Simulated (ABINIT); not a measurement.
Wanted: an ASE script for an ABINIT 10.8.3 (patched build) run.

```
Task                                            : single point
Functional                                      : PBE
Potentials or basis                             : JTH PAW PBE v2.0
Cutoff                                          : 517 eV
k mesh                                          : 9 × 9 × 9
Occupations                                     : fermi-dirac, width 0.05 eV
Spin                                            : no spin polarisation
Fine-grid cutoff                                : 1034.03 eV
Exchange and correlation inside the PAW spheres : full angular mesh (pawxcdev 0, this build's default; the released program takes 1)
```

The structure of BeSe lies in BeSe.xyz:

```xyz
2
Lattice="0.0000000000 2.5350000000 2.5350000000 2.5350000000 0.0000000000 2.5350000000 2.5350000000 2.5350000000 0.0000000000" Properties=species:S:1:pos:R:3 pbc="T T T"
Se     3.8025000000      3.8025000000      3.8025000000
Be     0.0000000000      0.0000000000      0.0000000000
```

One way to write it, as run:

run.py

```python
import json, os
import numpy as np
from ase.units import GPa
from ase.calculators.abinit import Abinit, AbinitProfile
from ase.io import read

atoms = read('BeSe.xyz')

profile = AbinitProfile(command='abinit', pp_paths=[os.path.abspath('pseudos')])
params = dict(
    pps='pawxml', xc='PBE',
    ecut=517.0163,
    pawecutdg=1034.0327,
    kptopt=1,
    ngkpt=[9, 9, 9],
    nshiftk=1,
    shiftk=[0.0, 0.0, 0.0],
    ixc=11,
    nband=9,
    occopt=3,
    tsmear=0.05,
    nstep=100,
    tolvrs=1e-09,
    prtwf=0,
    prtden=0,
)

atoms.calc = Abinit(profile=profile, directory='run', **params)
energy = atoms.get_potential_energy()
forces = atoms.get_forces()
stress = atoms.get_stress()
print(f'energy {energy:.6f} eV')
print('forces (eV/A)')
print(np.round(forces, 5))
print('stress (GPa, Voigt, tension positive)', np.round(stress / GPa, 4))
json.dump(dict(energy=energy, forces=forces.tolist(), stress=stress.tolist(), cell=atoms.cell.tolist(), frac=atoms.get_scaled_positions(wrap=False).tolist()), open('results.json', 'w'))
```

Potentials or basis: JTH PAW PBE v2.0.

Command:

```sh
$ python run.py
```

It gave:

```
Pressure                                              : 5.4 GPa
Band gap on the k mesh                                : 2.61 eV, indirect (least direct gap 4.71 eV)
Valence electrons inside the program's atomic spheres : Se 4.11; Be 2.57
```

Caveat: an odd mesh through Γ misses points on the zone boundary, where band edges often lie.

It took 11 s on 1 thread of Arm Neoverse V1, on a shared host, peak memory 0.09 GiB.
